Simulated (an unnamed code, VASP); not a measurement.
One calculation of Ba2TiO4, two programs

```
Ba Ti O
1.0
     3.92823    0.00000    0.00000
     0.00000    3.92823    0.00000
     0.00000    0.00000    8.66938
Ba Ti O
2 1 4
Direct
  0.00000 0.00000 0.27443
  0.00000 0.00000 0.72557
  0.50000 0.50000 0.50000
  0.50000 0.00000 0.50000
  0.50000 0.50000 0.27338
  0.50000 0.50000 0.72662
  0.00000 0.50000 0.50000
```

Change from the starting cell: volume scaled by 0.96.

Alike in both runs: task single point; functional PBE; k mesh 7 × 7 × 3; occupations fermi-dirac, width 0.05 eV; no spin polarisation.

|  | VASP | unnamed code |
| --- | --- | --- |
| version | VASP 6.6.1 | unnamed code |
| potentials or method | VASP PAW PBE potentials, release 64 (Ba_sv, Ti_sv, O) | unnamed-code PAW |
| plane-wave cutoff (eV) | 520 | 420 |
| valence electrons in the cell | 56 | 56 |

|  | VASP | unnamed code | unnamed code less VASP |
| --- | --- | --- | --- |
| gap on the k mesh at the Fermi level (eV) | 1.97 | 1.99 | +0.017 |
| least direct gap on the mesh (eV) | 2.02 | 2.06 | +0.042 |
| pressure (GPa) | 4.2 | 2.7 | -1.43 |
| largest component of the traceless stress (GPa) | 0.51 | 0.11 | -0.395 |
| rms of the force components (eV/Å) | 0.138 | 0.091 | -0.0469 |

Atom by atom the forces differ by 0.059 eV/Å (rms over components).

Caveats: spin-orbit coupling is left out, which moves the levels of the heavy elements; an odd mesh through Γ misses points on the zone boundary, where band edges often lie (VASP); odd divisions of the mesh miss points on the zone boundary, where band edges often lie, so the gap on the mesh can be too wide (unnamed code); the pressure holds a Pulay correction of +0.4 GPa for the finite cutoff (unnamed code).

How long it took:

- unnamed code: 1.1 s of wall time on 4 threads of an Intel Xeon Platinum 8488C (Sapphire Rapids), started by `dft run input.yaml --threads 4 --pin off --max-ram 10240MiB --backend cpu --events-out ev --progress --plain --runs-dir out`.

Each run was timed once on a shared host, so it is rough. A time includes anything else that the run computed. The unnamed code was a development build.
